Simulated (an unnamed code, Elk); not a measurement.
# MgSe: density and ELF between two neighbours

```
CELL_PARAMETERS angstrom
0.00000 2.73372 2.73372
2.73372 0.00000 2.73372
2.73372 2.73372 0.00000
ATOMIC_POSITIONS crystal
Mg 0.00000 0.00000 0.00000
Se 0.50000 0.50000 0.50000
```

Atoms are numbered in the order listed.

Structure from Materials Project entry mp-10760 (possibly hypothetical), not relaxed further.

All numbers below come from DFT, PBE, all-electron APW+lo, Dirac cores, scalar-relativistic bands (Elk 11.2.3 with local patches).

Sampling and basis: a Γ-centred 8×8×8 k mesh, Fermi–Dirac smearing of 0.0136 eV, R·Kmax = 8 on the mean sphere radius, lmax = 10, no spin polarisation; local orbitals for empty d or f shells were added to the species files; the unnamed code's LAPW agrees with Elk's plain run of this crystal within 0.15 eV in the gap (where the two part, Elk's levels and gaps are left out).

The line runs from the nucleus of Se2 to its nearest neighbour, Mg1 or a periodic image of it, 2.734 Å away.

Sphere radii: Mg 2.20, Se 2.40 bohr.

The ELF can kink where the line crosses a sphere's surface.

Rows next to the minimum are withheld:

```
x (Å)  density (e/Å³)   ELF
0.093             785  0.75
0.278            62.1  0.77
0.463            8.18  0.44
0.649             1.8  0.19
0.834           0.919  0.53
1.019            0.57  0.78
1.205           0.362  0.82
2.131             1.2  0.53
2.317            6.48  0.85
2.502            30.2  0.76
```

Task: Where is the density lowest on the line, and how low?

Result: 0.15 e/Å³, about 1.71 Å from Se2, where the ELF is 0.07.

Wall time of the runs with 2 atoms in the input: unnamed code, 7.8 s on one thread (processor not recorded). The unnamed code was a development build.
